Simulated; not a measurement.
**P₂W: computed DOS**

```yaml
crystal:
  lattice:
    - [1.58245, -5.57995, 0.00000]
    - [1.58245, 5.57995, 0.00000]
    - [0.00000, 0.00000, 4.97320]
  atoms:
    - { symbol: P, position: [0.57010, 0.42990, 0.38330] }
    - { symbol: P, position: [0.42990, 0.57010, 0.88330] }
    - { symbol: P, position: [0.70200, 0.29800, 0.69970] }
    - { symbol: P, position: [0.29800, 0.70200, 0.19970] }
    - { symbol: W, position: [0.90686, 0.09314, 0.50000] }
    - { symbol: W, position: [0.09314, 0.90686, 0.00000] }
```

The cell is COD entry 1537273, as deposited and not checked against the literature; nothing was relaxed.

Spin–orbit coupling is left out, though it moves levels of the heavy atoms by tenths of an eV or more.

Computed with an electronic-structure code, DFT, PBE, all-electron LAPW, scalar-relativistic.

The runs use a Γ-centred 9×9×6 k mesh, Fermi–Dirac smearing of 0.03 eV, basis error target 1 meV/atom, no spin polarisation.

**Question.** Which of the resolved shells contributes most within 0.3 eV of the Fermi level?

**Answer.** W 5d, with 70 % of all states there; P 3p follows with 19 %.

**Question.** Where is the centre of the filled W 5d states between -14 eV and the top of the filled states?

**Answer.** -3.74 eV from the Fermi level.

**Question.** Tabulate the density of states.

**Answer.** States per eV and cell, averaged over 0.4 eV, from -5.8 to 4.0 eV, with energies (bin centres) from the Fermi level; empty bins are left out. The partial columns, the largest 5 alone, are projections on Löwdin-orthogonalised atomic shells (those that the program's projection atoms carry: the occupied ones and, for some elements, an empty d or f shell; other empty shells have no column), summed over atoms of an element. Weights on diffuse s and p shells depend on that basis and aren't pure angular character.
```
E (eV)  total  W 5d  P 3p  P 3s  W 6s  W 5p
  -5.7   3.41  0.93  2.04  0.24  0.13  0.02
  -5.3   2.25  0.69  1.28  0.15  0.07  0.02
  -4.9   2.81  0.86  1.65  0.14  0.10  0.02
  -4.5   3.02  1.02  1.71  0.15  0.07  0.02
  -4.1   4.19  1.57  2.27  0.18  0.08  0.02
  -3.7   5.27  2.08  2.83  0.15  0.09  0.03
  -3.3   5.49  2.21  2.97  0.13  0.06  0.03
  -2.9   5.29  2.16  2.83  0.10  0.05  0.03
  -2.5   3.23  1.38  1.66  0.07  0.03  0.02
  -2.1   2.38  1.08  1.12  0.06  0.03  0.01
  -1.7   3.00  1.68  1.06  0.07  0.04  0.01
  -1.3   3.22  2.09  0.83  0.08  0.03  0.01
  -0.9   3.04  2.09  0.70  0.07  0.03  0.00
  -0.5   1.83  1.36  0.33  0.04  0.01  0.00
  -0.1   1.11  0.81  0.18  0.03  0.02  0.00
   0.3   0.75  0.42  0.24  0.04  0.01  0.00
   0.7   1.53  0.77  0.53  0.11  0.03  0.00
   1.1   3.08  1.51  1.06  0.24  0.06  0.00
   1.5   3.43  1.65  1.09  0.33  0.09  0.00
   1.9   3.37  1.72  1.02  0.28  0.07  0.00
   2.3   4.61  2.41  1.27  0.40  0.13  0.00
   2.7   4.36  2.28  1.13  0.41  0.15  0.00
   3.1   4.78  2.27  1.30  0.52  0.21  0.00
   3.5   3.32  1.33  1.02  0.34  0.19  0.00
   3.9   3.47  1.14  1.33  0.29  0.21  0.00
```

The run behind this (6 atoms in its input) took 3.3 min of wall time on 2 threads (processor not recorded). Command: `dft run input.yaml --threads 2 --pin off --max-ram 6144MiB --backend cpu --events-out ev --progress --plain --runs-dir out`. The program was a development build.
